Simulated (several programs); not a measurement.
# CdSe (zincblende) from semi-empirical methods to plane-wave DFT

Measured values to be reproduced:
- band gap: 1.69 eV (direct gap from (alpha E)^2 extrapolation; 300 K; “Band gap bowing of binary alloys: Experimental results compared to theoretical tight-binding supercell calculations for CdZnSe”; gap extrapolated from the absorption edge of an epitaxial film on GaAs; 2010; arxiv:1007.2297)

CdSe (zincblende), relaxed with r2SCAN in the unnamed code, was computed with several methods. Space group F-43m (No. 216), cubic; a = 6.136 Å in the conventional setting, 28.87 Å³ an atom. Around Cd lie 4 Se at 2.66 Å; around Se lie 4 Cd at 2.66 Å. The values are computed, spin-unpolarised.

```cif
data_structure
_symmetry_space_group_name_H-M 'F-43m'
_symmetry_Int_Tables_number 216
_cell_length_a 6.1356
_cell_length_b 6.1356
_cell_length_c 6.1356
_cell_angle_alpha 90.000
_cell_angle_beta 90.000
_cell_angle_gamma 90.000
_cell_volume 230.97
loop_
_atom_site_label
_atom_site_type_symbol
_atom_site_symmetry_multiplicity
_atom_site_Wyckoff_symbol
_atom_site_fract_x
_atom_site_fract_y
_atom_site_fract_z
_atom_site_occupancy
Cd1 Cd 4 a 0.00000 0.00000 0.00000 1
Se1 Se 4 d 0.25000 0.25000 0.75000 1
```

Gaps and times are for a single point on this cell; volume and bulk modulus come from each method's own relaxation or energy curve at fixed shape. Times are rough, from shared hosts (Arm Neoverse V2; NVIDIA H100 80GB HBM3), and each method has its own mesh and cell size. A dagger marks a closed or tiny gap in a crystal that DFT finds insulating: a failure of the method or a wrong SCF state. PM6 (MOPAC), PM7 (MOPAC), GFN1-xTB (tblite), GFN2-xTB (tblite) treat a cluster of cells at its zone centre, which samples few k points: where these miss a band edge, the gap comes out too large for that reason alone. Gaps from k meshes are read at a limited set of points (mesh, symmetry points, PBE's band edges), so each method's own least gap may be somewhat smaller. Force fields have no electrons; where one was fitted to this phase, its volume and modulus reflect the fit. xTB and the PM methods were fitted mostly to molecules, and can miss a solid's gap by electronvolts. Minimal bases can be far off for gaps. Times of the plane-wave ladder aren't listed, since it ran on unlike processors and cards. GLLB-SC's gap includes the derivative discontinuity. G0W0 is at finite bands, cutoff and mesh. d marks a direct gap, i an indirect one (no mark: not told apart), a dash a value that wasn't computed or didn't pass its checks.

```csv
method,kind,gap (eV),own volume (Å³/atom),bulk modulus (GPa),atoms computed,processor time
CdTeZnSeHgS0.sw (LAMMPS),force field,–,27.68,54,2,–
CdTeSe.bop.table (LAMMPS),force field,–,27.60,56,2,–
light PBE (260 eV and a coarse mesh),light plane-wave,0.55 d,–,–,2,0.99 s
PM7 (MOPAC),semi-empirical,4.25,31.30,99,cluster,–
GFN1-xTB (tblite),tight binding,0.00†,29.72,38,cluster,–
PBE,semilocal,0.56 d,29.74,45,2,–
GFN2-xTB (tblite),tight binding,2.70,31.15,22,cluster,–
PBE/single zeta (GPAW),small basis,0.61 d,–,–,2,–
PBE/SZV (CP2K),small basis,0.79 d,31.39,44,2,–
r2SCAN,semilocal,1.04 d,28.87,52,2,–
PM6 (MOPAC),semi-empirical,2.36,–,–,cluster,–
GLLB-SC (GPAW),model potential,1.39,–,–,2,–
PBE/DZVP (CP2K),small basis,0.55 d,30.22,44,2,–
G0W0@r2SCAN (180 eV screening cutoff),many-body,1.54,–,–,2,–
G0W0@PBE (210 eV screening cutoff),many-body,1.12,–,–,2,–
```

Against r2SCAN (1.04 eV) and with closed or daggered gaps left aside, the nearest gap at the points sampled is that of G0W0@PBE (210 eV screening cutoff) (+0.08 eV) and the farthest that of PM7 (MOPAC) (+3.21 eV). r2SCAN is only a yardstick of convenience: semilocal gaps usually lie below measured ones, which GLLB-SC and hybrids aim to mend.

Volumes against r2SCAN's: CdTeZnSeHgS0.sw (LAMMPS) -4.1 %, CdTeSe.bop.table (LAMMPS) -4.4 %, PM7 (MOPAC) +8.4 %, GFN1-xTB (tblite) +2.9 %, PBE +3.0 %, GFN2-xTB (tblite) +7.9 %, PBE/SZV (CP2K) +8.7 %, PBE/DZVP (CP2K) +4.7 %.

Comparison with experiment:
- Band gap, measured 1.69 eV: light PBE (260 eV and a coarse mesh) -1.14 eV, PM7 (MOPAC) +2.56 eV, GFN1-xTB (tblite) -1.69 eV, PBE -1.13 eV, GFN2-xTB (tblite) +1.01 eV, PBE/single zeta (GPAW) -1.08 eV, PBE/SZV (CP2K) -0.90 eV, r2SCAN -0.65 eV, PM6 (MOPAC) +0.67 eV, GLLB-SC (GPAW) -0.30 eV, PBE/DZVP (CP2K) -1.14 eV, G0W0@r2SCAN (180 eV screening cutoff) -0.15 eV, G0W0@PBE (210 eV screening cutoff) -0.57 eV.
The calculations are for a static lattice; samples hold vibrations, temperature and, in optical gaps, excitons. A measured value is shown where most reports agree with it, and only for the quantities listed.

The runs are scalar-relativistic, without spin-orbit coupling.
